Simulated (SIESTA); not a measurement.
# ZnAg: single point with PBE

Slab: ZnAg, a slab with vacuum.

```
CELL_PARAMETERS angstrom
2.87226 0.00000 0.00000
1.43571 2.48769 0.00000
0.00000 0.00000 26.04387
ATOMIC_POSITIONS crystal
Ag 0.33770 0.33770 0.28798
Zn 0.67398 0.67398 0.37279
Ag 0.34354 0.34354 0.45760
Zn 0.67981 0.67981 0.54240
Ag 0.34938 0.34938 0.62721
Zn 0.68565 0.68565 0.71202
```

```yaml
Program: SIESTA 5.4.2
Task: single point
Functional: PBE
Potentials_or_basis: PseudoDojo 0.4 standard (PBE files)
Basis: DZP (energy shift 0.003 Ry; two zetas on semicore shells)
Grid_cutoff: 800 Ry
Energy_shift: 0.003 Ry
k_mesh: 8 × 8 × 1
Occupations: fermi-dirac, width 0.05 eV
Spin: no spin polarisation
```

The largest force is 0.561 eV/Å and the band gap on the k mesh is none (metal or under the smearing width).

Forces on the atoms (eV/Å):
```
Ag   0.011  0.006 -0.201
Zn  -0.001 -0.001 -0.015
Ag   0.001  0.000  0.048
Zn  -0.002 -0.001 -0.099
Ag   0.003  0.002 -0.293
Zn  -0.011 -0.006  0.561
```

Stress tensor (GPa, compression positive):
```
-0.23 -0.02 -0.11
-0.02 -0.21 -0.06
-0.11 -0.06  2.70
```

Levels at points of the mesh, in eV from the Fermi level:
| k point | band 55 | band 56 | band 57 | band 58 | band 59 | band 60 | band 61 | band 62 | band 63 | band 64 |
| --- | --- | --- | --- | --- | --- | --- | --- | --- | --- | --- |
| (0.00, 0.00, 0.00) | -4.36 | -4.36 | -3.82 | -3.82 | -3.62 | -1.62 | -0.65 | 3.70 | 6.27 | 9.65 |
| (0.50, 0.00, 0.00) | -2.38 | -1.65 | -1.51 | -0.96 | -0.70 | -0.21 | 1.16 | 2.88 | 3.69 | 4.52 |
| (0.00, 0.50, 0.00) | -2.38 | -1.65 | -1.51 | -0.96 | -0.70 | -0.21 | 1.16 | 2.88 | 3.69 | 4.52 |
| (0.50, 0.50, 0.00) | -2.37 | -1.65 | -1.51 | -0.95 | -0.70 | -0.20 | 1.16 | 2.88 | 3.69 | 4.47 |

Run time: 120 s on 1 thread of Arm Neoverse V1, on a shared host, peak memory 0.51 GiB.

Caveat: short orbitals over semicore shells can move pressures by several GPa; the valence orbitals were made in a potential fitted to the semicore shell under them, which widens gaps by tenths of an eV or more; the basis of atomic orbitals isn't converged, which shifts pressures, moduli and gaps.
